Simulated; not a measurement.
A surface is cut from this relaxed crystal of WN:

```
W N
1.0
     2.84360    0.00000    0.00000
    -1.42180    2.46263    0.00000
     0.00000    0.00000    2.87313
W N
1 1
Direct
  0.33333 0.66667 0.50000
  0.00000 0.00000 0.00000
```

Miller indices refer to the conventional cell of P-6m2 (No. 187), a = 2.844 Å, b = 2.844 Å, c = 2.873 Å, α = 90.00°, β = 90.00°, γ = 120.00°.

The (001) slab of 8 planes, 10.1 Å thick with 15 Å of vacuum as cut; outer planes N (top) and W (bottom).

Theory: DFT PBEsol, scalar-relativistic, plane waves, PAW. Settings: cutoff 420 eV, Γ-centred mesh 12×12×1 on the computed 8-atom cell, Gaussian smearing of 0.10 eV; no spin polarisation. The cell repeats along c with a dipole correction in the vacuum.

The work function read from the bulk's Fermi level differs by 0.24 eV, so the slab's middle doesn't match the bulk reference (too thin, or relaxed to another structure or magnetic state).

Results for the relaxed slab:

```yaml
Surface_energy_mean_of_both_faces: 1.80 J/m²
Work_function: 6.94 eV (top), 5.30 eV (bottom)
Dipole_of_the_slab_along_+c_per_cell: -0.06 e·Å
```

Relaxation lowers the energy by 1.051 J/m² a face; the largest move is 0.271 Å.

```tsv
plane (bottom to top)	atoms	spacing to next, bulk (Å)	relaxed (Å)	change (%)
1	W	1.437	1.397	-2.8
2	N	1.437	1.403	-2.3
3	W	1.437	1.446	+0.6
4	N	1.437	1.421	-1.1
5	W	1.437	1.379	-4.0
6	N	1.437	1.513	+5.3
7	W	1.437	1.122	-21.9
8	N
```

Spin-orbit coupling is left out, which matters for the bands of heavy elements. Spin polarisation was left out, and a magnetic state may lie lower.

Wall time of the runs, where recorded: PBEsol single point (2 runs, 2 to 8 atoms), 3.9 to 17 s each; PBEsol cell relaxation (2 atoms), 77 s; PBEsol relaxation (8 atoms), 95 s. They ran on one thread (processor not recorded). The times give a sense of scale, and aren't a controlled comparison. The program was a development build.
